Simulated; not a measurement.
# KI and a denser form

Method: DFT PBE+D3(BJ), scalar-relativistic, plane waves, PAW. Settings: cutoff 420 eV, Γ-centred meshes spaced at most about 0.3 Å⁻¹ (2π included), Gaussian smearing. No spin polarisation.

All energies are static (0 K, no zero-point motion). All cells are relaxed at this level.

| form | space group | conventional cell | V (Å³/atom) | E over A (meV/atom) |
| --- | --- | --- | --- | --- |
| A | Fm-3m (No. 225) | a = 7.002 Å | 42.91 | 0 |
| B | Pm-3m (No. 221) | a = 4.237 Å | 38.02 | 34 |

Question: Estimate the pressure at which B overtakes A in enthalpy, neglecting compression.

Answer: With H = E + PV and fixed volumes, the enthalpies cross at P = ΔE/(V_A − V) for a denser form of volume V). For B: 0.034 eV / 4.89 Å³ = 0.0070 eV/Å³ = 1.1 GPa. (1 eV/Å³ = 160.2 GPa.) The more open form is usually the softer one, so ΔV shrinks under load and the true crossing tends to lie higher; dense phases that weren't computed may step in before it.

Question: How much more entropy per atom would B need to be favoured over A at 300 K and zero pressure?

Answer: ΔS = ΔE/T = 0.034 eV / 300 K, and with k_B = 8.617×10⁻⁵ eV/K that is 1.3 k_B per atom. Vibrational entropies of polymorphs differ by a few tenths of k_B per atom as a rule, so this is out of reach.

Origin: A, reached from a Materials Project cell; B, invented, matching a Materials Project cell. Shaken at random and relaxed again, B came back. These runs have no spin–orbit coupling, which can matter for I.
